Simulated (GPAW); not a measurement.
Runs of GPAW 26.7.0 on CoO. The structure is cubic, space group Fm-3m (No. 225). The conventional cell has a = 4.263 Å, b = 4.263 Å, c = 4.263 Å, α = 90.00°, β = 90.00°, γ = 90.00°. Around Co (site symmetry m-3m) lie 6 O at 2.13 Å. O (site symmetry m-3m) is surrounded by 6 Co at 2.13 Å. 

```tsv
task	level	potentials or basis	cell	k mesh	cutoff (eV)	smearing	maxiter	optimizer	fmax	max steps	convergence	gap on the mesh (eV)	pressure (GPa)	moment (μB)
relaxation of cell and atoms	LDA	the program's PAW data sets (release 1.2.1) made for this functional, pw	relaxed	11 × 11 × 11	800	fermi-dirac 0.05 eV	150	BFGS	0.02 eV/Å	40	density=1e-05 forces=0.0001	none	0.2	(a)
single point	PBE	GPAW PAW data sets (gpaw-data 1.2.1), pw	as given	11 × 11 × 11	800	gaussian 0.023 eV	150	-	-	-	-	none	-1.1	2.99
single point	PBE	GPAW PAW data sets (gpaw-data 1.2.1), pw	as given	11 × 11 × 11	800	gaussian 0.025 eV	150	-	-	-	-	none	-1.1	2.98
single point	LDA	the program's PAW data sets (release 1.2.1) made for this functional, pw	as given	9 × 9 × 9	650	fermi-dirac 0.05 eV	120	-	-	-	default	none	-21.0	2.84
single point	PBE	GPAW PAW data sets (gpaw-data 1.2.1), pw	as given	11 × 11 × 11	800	gaussian 0.027 eV	150	-	-	-	-	none	-1.1	2.98
single point	PBE	GPAW PAW data sets (gpaw-data 1.2.1), pw	the cell as VASP's run set it	11 × 11 × 11	800	gaussian 0.02 eV	150	-	-	-	-	none	-1.1	2.99
band structure	M06-L	GPAW PAW data sets (gpaw-data 1.2.1), pw	as given	9 × 9 × 9	800	fermi-dirac 0.05 eV	150	-	-	-	-	-	(b)	3.00
```

Alike in all rows: spin collinear, ferromagnetic start.

Problem. Fill in the values left out.

Solution. (a) 2.21; (b) -3.2.

Caveats: a cell with one magnetic atom can't hold antiferromagnetic order, which such compounds often take; semilocal functionals often make such compounds metallic where correlation or magnetic order opens a gap, which also shifts bond lengths; each step starts from the last one's moments, so a moment once lost doesn't come back (some runs); the real-space grid changes only in steps as the cell moves (some runs); the cutoff is short for stress and forces, so pressures can be off by a GPa or more (some runs); so large a pressure means that the cell lies far from this level's equilibrium, or that cutoff or potentials fall short (some runs).

A k mesh can miss the band edges.

A gap of «none» marks a metal or a gap under the smearing width.

Not every run made on this cell is shown here.

Wall times with 2 atoms in the input: PBE single point (4 runs), 17 to 43 s each; LDA single point, 20 s; LDA cell relaxation, 81 s; M06-L band structure, 3.8 min. They ran on one thread of various AMD EPYC, Arm Neoverse and Intel Xeon processors. This isn't a like-for-like benchmark. The hosts were shared with other jobs, which can slow a run.
